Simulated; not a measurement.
# A run on YAu that went wrong

The input below was meant for crystalline YAu, with PBE, plane waves and PAW.

```yaml
crystal:
  lattice:
    - [1.883340943, 0.0, 0.0]
    - [0.0, 1.883340943, 0.0]
    - [0.0, 0.0, 1.883340943]
  atoms:
    - { symbol: "Y", position: [0.5, 0.5, 0.5] }
    - { symbol: Au, position: [0.0, 0.0, 0.0] }
basis:
  ecutwfc: 420
kpoints:
  mp_grid: { grid: [12, 12, 12] }
hamiltonian:
  xc: pbe
scf:
  occupations: { method: gaussian, width: 0.1 }
output:
  forces: true
  stress: true
  eigenvalues: true
```

From the log (HF is the Harris–Foulkes energy, dr2 the density residual in eV):

```text
Pseudopotential: Y, paw, valence charge 11, recommended cutoff 420 eV (normal)
Pseudopotential: Au, paw, valence charge 19, recommended cutoff 420 eV (normal)
Crystal: 2 atoms, lattice volume = 6.680 Å³
Basis set: ecut = 420 eV, 123 PW (Γ), exchange–correlation on 30×30×30 points (8 copies of the dense FFT grid, shifted against one another)
Bands: 19, of which v1, the nominal top of the filled ones, is band 15 counted from 1 (14 counted from 0)
Symmetry: 48 space group operations
Space group: Pm-3m (ITA 221), of the structure as read, at distance tolerance 1.9e-5 Å
k-points: 84 of 1728
Initial density: superposition of atomic densities, corrected by the library's trained network
SCF iter   1: HF=-16760.548760 eV  Δρ=4.38e-1  dr2=4.09e0
SCF iter   2: HF=-16759.931801 eV  Δρ=2.38e-1  dr2=1.06e0
SCF iter   3: HF=-16759.910723 eV  Δρ=1.35e-2  dr2=4.10e-3
SCF iter   4: HF=-16759.917567 eV  Δρ=6.01e-3  dr2=1.77e-3
SCF iter   5: HF=-16759.917124 eV  Δρ=5.50e-4  dr2=6.51e-6
SCF iter   6: HF=-16759.917125 eV  Δρ=1.03e-4  dr2=3.93e-7
SCF iter   7: F=-16759.917125 eV  HF=-16759.917125 eV  Δρ=7.09e-6  dr2=1.81e-9
SCF 1 converged in 7 iterations: F = -16759.917125 eV  dr2 = 1.81e-9
SCF converged after 7 iterations
Free energy (F): -16759.917125 eV
E sigma→0 (E₀):  -16759.915281 eV
Entropy (-TS):   -0.003688 eV (-1.844 meV/atom)
Fermi energy:    109.624532 eV
--- Forces (eV/Å), atoms counted from 1 ---
  atom   1  Y      0.00000000     0.00000000    -0.00000000
  atom   2  Au    -0.00000000     0.00000000     0.00000000
--- Stress (GPa, compression-positive) ---
    11303.606381      -0.000000       0.000000
       -0.000000   11303.606381       0.000000
        0.000000       0.000000   11303.606381
  P = ⅓ Tr σ = 11303.6064 GPa (113036.064 kbar)
```

**Question.** The run converged, but its numbers aren't those of the intended crystal and state. Why?

**Answer.** The fault is lattice vectors converted from bohr twice. Every length is 0.529 of its true value, so the cell is crushed to 15 % of its volume. The cure is the vectors in angstrom.

Mended input, as a difference:

```diff
 crystal:
   lattice:
-    - [1.883340943, 0.0, 0.0]
-    - [0.0, 1.883340943, 0.0]
-    - [0.0, 0.0, 1.883340943]
+    - [3.559, 0.0, 0.0]
+    - [0.0, 3.559, 0.0]
+    - [0.0, 0.0, 3.559]
```

The mended run converges, with a pressure of 3.59 GPa, no gap. The faulty run's energy lay 120 eV per atom higher.

Time and hardware: of two timed runs behind this (PBE single point; inputs of 2 atoms), the shorter took 0.84 s of wall time and the longer 2 s, on 2 threads (processor not recorded). The program was a development build.
